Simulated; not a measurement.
# ZrRh: convergence with LAPW's plane-wave cutoff

Aim: hold ZrRh and all else fixed and vary LAPW's plane-wave cutoff, to see how far energy and properties move.

Program: an electronic-structure code. Level of theory: DFT, PBE, all-electron LAPW, scalar-relativistic. These are calculated values, not measurements.

## Step 1: Starting point

The structure is cubic, space group Pm-3m (No. 221). Conventional cell: a = 3.295 Å, b = 3.295 Å, c = 3.295 Å, α = 90.00°, β = 90.00°, γ = 90.00°. Zr (site symmetry m-3m) has 8 Rh at 2.85 Å as nearest neighbours. Rh (site symmetry m-3m) has 8 Zr at 2.85 Å as nearest neighbours.

As a file:

```
CELL_PARAMETERS angstrom
3.29500 0.00000 0.00000
0.00000 3.29500 0.00000
0.00000 0.00000 3.29500
ATOMIC_POSITIONS crystal
Zr 0.50000 0.50000 0.50000
Rh 0.00000 0.00000 0.00000
```

The cell comes from a crystallographic database entry that wasn't checked; take it as a given geometry, which may be far from equilibrium.

Atoms are numbered in the order of the input: Zr1, Rh2.

## Step 2: With plane-wave cutoff typed as 90 eV

File input.yaml:

```yaml
crystal:
  lattice:
    - [3.295, 0.0, 0.0]
    - [0.0, 3.295, 0.0]
    - [0.0, 0.0, 3.295]
  atoms:
    - { symbol: Zr, position: [0.5, 0.5, 0.5] }
    - { symbol: Rh, position: [0.0, 0.0, 0.0] }
kpoints:
  mp_grid: { grid: [11, 11, 11] }
scf:
  occupations: { method: fermi_dirac, width: 0.05 }
hamiltonian:
  xc: pbe
  pseudopotentials: { kind: all_electron, lapw: { basis_error: 0.001 } }
output:
  forces: true
  stress: true
  eigenvalues: true
basis:
  ecutwfc: 90
```

Started as:

```console
> dft run input.yaml --threads 1 --pin off --max-ram 2048MiB --backend cpu --events-out ev --progress --plain --runs-dir out
```

Log (excerpt; [...] marks lines left out):

```text
[...]
Pseudopotentials: kind: all_electron
Pseudopotential: Zr, LAPW, valence charge 28, Koelling and Harmon's equation, gaussian nucleus
Pseudopotential: Rh, LAPW, valence charge 27, Koelling and Harmon's equation, gaussian nucleus
Functional definition: PBE
[...]
Crystal: 2 atoms, lattice volume = 35.774 Å³
Basis set: ecut = 90 eV, 81 PW (Γ), exchange–correlation at level 2
Bands: 33, of which v1, the nominal top of the filled ones, is band 28 counted from 1 (27 counted from 0)
Symmetry: 48 space group operations
Space group: Pm-3m (ITA 221), of the structure as read, at distance tolerance 3.3e-5 Å
k-points: 56 of 1331
[...]
SCF iter   1: F=—  HF=-228116.274848 eV  |F-HF|=—  |Δ(HF+E_count)|=         —  Δρ=3.04e-2  dr2=2.92e-1  ethr=5.30e-4  ⟨swp⟩=2.0  Hψ=11482  notcnv=0
[...]
the basis was enlarged: its passes take 406.1 KiB over the memory plan, 1 of 1 planned eigensolver slots
[...]
SCF iter  11: F=-228115.641557 eV  HF=-228115.641557 eV  |F-HF|=5.65e-9  |Δ(HF+E_count)|=   1.14e-7  Δρ=1.42e-5  dr2=4.21e-8  ethr=1.98e-9  ⟨swp⟩=2.0  Hψ=5538  notcnv=0
[...]
the basis misses lapw.basis_error, or isn't shown to meet it; the report's basis errors tell why
SCF converged after 11 iterations
Free energy (F): -228115.641557 eV
[...]
E sigma→0 (E₀):  -228115.633211 eV
Entropy (-TS):   -0.016691 eV (-8.345 meV/atom)
Fermi energy:    20.065899 eV
[...]
--- Forces (eV/Å), atoms counted from 1 ---
  atom   1  Zr    -0.00000000    -0.00000000     0.00000000
  atom   2  Rh     0.00000000    -0.00000000     0.00000000
[...]
--- Stress (GPa, compression-positive) ---
        1.589602       0.000000       0.000000
        0.000000       1.589602       0.000000
        0.000000       0.000000       1.589602
  P = ⅓ Tr σ = 1.5896 GPa (15.896 kbar)
--- Band table (eV; the first three rows and the last of 56) ---
[...]
```

It took 12 s on 1 thread of Arm Neoverse V1, shared host; peak memory 0.31 GiB.

This run gives: pressure 1.59 GPa; no gap.

## Step 3: With plane-wave cutoff typed as 120 eV

input.yaml: that of step 2 with these lines changed.

```diff
@@ -20,2 +20,2 @@
 basis:
-  ecutwfc: 90
+  ecutwfc: 120
```

Started as:

```console
> dft run input.yaml --threads 1 --pin off --max-ram 2048MiB --backend cpu --events-out ev --progress --plain --runs-dir out
```

Log (excerpt; [...] marks lines left out):

```text
[...]
[... 4 set-up lines as earlier in the session ...]
[...]
Crystal: 2 atoms, lattice volume = 35.774 Å³
Basis set: ecut = 120.00000000000003 eV, 93 PW (Γ), exchange–correlation at level 2
Bands: 33, of which v1, the nominal top of the filled ones, is band 28 counted from 1 (27 counted from 0)
[... 2 set-up lines as earlier in the session ...]
k-points: 56 of 1331
[...]
SCF iter   1: F=—  HF=-228116.509078 eV  |F-HF|=—  |Δ(HF+E_count)|=         —  Δρ=3.01e-2  dr2=2.84e-1  ethr=5.16e-4  ⟨swp⟩=2.2  Hψ=11504  notcnv=0
[...]
the basis was enlarged: its passes take 407.7 KiB over the memory plan, 1 of 1 planned eigensolver slots
[...]
SCF iter  11: F=-228115.879346 eV  HF=-228115.879346 eV  |F-HF|=5.82e-10  |Δ(HF+E_count)|=   1.57e-7  Δρ=1.31e-5  dr2=3.64e-8  ethr=2.01e-9  ⟨swp⟩=2.0  Hψ=5538  notcnv=0
[...]
the basis misses lapw.basis_error, or isn't shown to meet it; the report's basis errors tell why
SCF converged after 11 iterations
Free energy (F): -228115.879346 eV
[...]
E sigma→0 (E₀):  -228115.870860 eV
Entropy (-TS):   -0.016972 eV (-8.486 meV/atom)
Fermi energy:    20.047965 eV
[...]
--- Forces (eV/Å), atoms counted from 1 ---
  atom   1  Zr    -0.00000000     0.00000000     0.00000000
  atom   2  Rh     0.00000000     0.00000000    -0.00000000
[...]
--- Stress (GPa, compression-positive) ---
        0.315214       0.000000      -0.000000
        0.000000       0.315214       0.000000
       -0.000000       0.000000       0.315214
  P = ⅓ Tr σ = 0.3152 GPa (3.152 kbar)
--- Band table (eV; the first three rows and the last of 56) ---
[...]
```

Run time: 13 s. Hardware: 1 thread of Arm Neoverse V1, shared host; peak memory 0.32 GiB.

Result: pressure 0.32 GPa; no gap.

## Step 4: With plane-wave cutoff typed as 150 eV

input.yaml: that of step 3 with these lines changed.

```diff
@@ -20,2 +20,2 @@
 basis:
-  ecutwfc: 120
+  ecutwfc: 150
```

Started as:

```console
> dft run input.yaml --threads 1 --pin off --max-ram 2048MiB --backend cpu --events-out ev --progress --plain --runs-dir out
```

Log (excerpt; [...] marks lines left out):

```text
[...]
[... 4 set-up lines as earlier in the session ...]
[...]
Crystal: 2 atoms, lattice volume = 35.774 Å³
Basis set: ecut = 150 eV, 147 PW (Γ), exchange–correlation at level 2
Bands: 33, of which v1, the nominal top of the filled ones, is band 28 counted from 1 (27 counted from 0)
[... 2 set-up lines as earlier in the session ...]
k-points: 56 of 1331
[...]
SCF iter   1: F=—  HF=-228116.547848 eV  |F-HF|=—  |Δ(HF+E_count)|=         —  Δρ=3.01e-2  dr2=2.83e-1  ethr=5.13e-4  ⟨swp⟩=2.4  Hψ=11546  notcnv=0
[...]
the basis was enlarged: its passes take 409.4 KiB over the memory plan, 1 of 1 planned eigensolver slots
[...]
SCF iter  11: F=-228115.919390 eV  HF=-228115.919390 eV  |F-HF|=1.37e-9  |Δ(HF+E_count)|=   1.55e-7  Δρ=1.30e-5  dr2=3.62e-8  ethr=1.96e-9  ⟨swp⟩=2.0  Hψ=5538  notcnv=0
[...]
the basis misses lapw.basis_error, or isn't shown to meet it; the report's basis errors tell why
SCF converged after 11 iterations
Free energy (F): -228115.919390 eV
[...]
E sigma→0 (E₀):  -228115.910899 eV
Entropy (-TS):   -0.016983 eV (-8.491 meV/atom)
Fermi energy:    20.045528 eV
[...]
--- Forces (eV/Å), atoms counted from 1 ---
  atom   1  Zr     0.00000000     0.00000000    -0.00000000
  atom   2  Rh     0.00000000    -0.00000000     0.00000000
[...]
--- Stress (GPa, compression-positive) ---
        0.138956       0.000000       0.000000
        0.000000       0.138956      -0.000000
        0.000000      -0.000000       0.138956
  P = ⅓ Tr σ = 0.1390 GPa (1.390 kbar)
--- Band table (eV; the first three rows and the last of 56) ---
[...]
```

Run time: 15 s. Hardware: 1 thread of Arm Neoverse V1, shared host; peak memory 0.34 GiB.

Read from it: pressure 0.14 GPa; no gap.

## Step 5: With plane-wave cutoff typed as 260 eV

input.yaml: that of step 4 with these lines changed.

```diff
@@ -20,2 +20,2 @@
 basis:
-  ecutwfc: 150
+  ecutwfc: 260
```

Started as:

```console
> dft run input.yaml --threads 1 --pin off --max-ram 2048MiB --backend cpu --events-out ev --progress --plain --runs-dir out
```

Log (excerpt; [...] marks lines left out):

```text
[...]
[... 4 set-up lines as earlier in the session ...]
[...]
Crystal: 2 atoms, lattice volume = 35.774 Å³
Basis set: ecut = 260 eV, 341 PW (Γ), exchange–correlation at level 2
Bands: 33, of which v1, the nominal top of the filled ones, is band 28 counted from 1 (27 counted from 0)
[... 2 set-up lines as earlier in the session ...]
k-points: 56 of 1331
[...]
SCF iter   1: F=—  HF=-228116.558409 eV  |F-HF|=—  |Δ(HF+E_count)|=         —  Δρ=3.06e-2  dr2=2.83e-1  ethr=5.13e-4  ⟨swp⟩=2.5  Hψ=11588  notcnv=0
[...]
the basis was enlarged: its passes take 157.8 KiB over the memory plan, 1 of 1 planned eigensolver slots
[...]
SCF iter  11: F=-228115.930638 eV  HF=-228115.930638 eV  |F-HF|=2.91e-11  |Δ(HF+E_count)|=   1.54e-7  Δρ=1.32e-5  dr2=3.70e-8  ethr=2.07e-9  ⟨swp⟩=2.0  Hψ=5538  notcnv=0
[...]
SCF converged after 11 iterations
Free energy (F): -228115.930638 eV
[...]
E sigma→0 (E₀):  -228115.922146 eV
Entropy (-TS):   -0.016985 eV (-8.492 meV/atom)
Fermi energy:    20.045018 eV
[...]
--- Forces (eV/Å), atoms counted from 1 ---
  atom   1  Zr    -0.00000000     0.00000000    -0.00000000
  atom   2  Rh     0.00000000    -0.00000000    -0.00000000
[...]
--- Stress (GPa, compression-positive) ---
        0.097277       0.000000      -0.000000
        0.000000       0.097277       0.000000
       -0.000000       0.000000       0.097277
  P = ⅓ Tr σ = 0.0973 GPa (0.973 kbar)
--- Band table (eV; the first three rows and the last of 56) ---
[...]
```

It took 21 s on 1 thread of Arm Neoverse V1, shared host; peak memory 0.39 GiB.

Read from it: pressure 0.10 GPa; no gap.

## Step 6: All runs together

| cutoff (eV) | energy from the last row (meV/atom) | pressure (GPa) | SCF cycles, all passes | time |
| --- | --- | --- | --- | --- |
| 90 | 144.47 | 1.59 | 11 | 12 s |
| 120 | 25.64 | 0.32 | 11 | 13 s |
| 150 | 5.62 | 0.14 | 11 | 15 s |
| 260 | 0.00 | 0.10 | 11 | 21 s |

Energies are those extrapolated to zero smearing.

## Step 7: What came out

| quantity | value |
| --- | --- |
| energy error of the loosest run (LAPW) | 144.5 meV/atom |
| within 1 meV/atom from | no run before the tightest |
| pressure, lowest to highest (LAPW) | 0.10 to 1.59 GPa |

The loosest usable run is off by 144.5 meV/atom from the tightest; even the run before the tightest is more than 1 meV/atom away, so the sweep hasn't shown convergence. The energy falls at every step, as a growing basis should make it. The pressure spans 1.49 GPa (LAPW). The tightest run took 21 s against 12 s for the loosest.
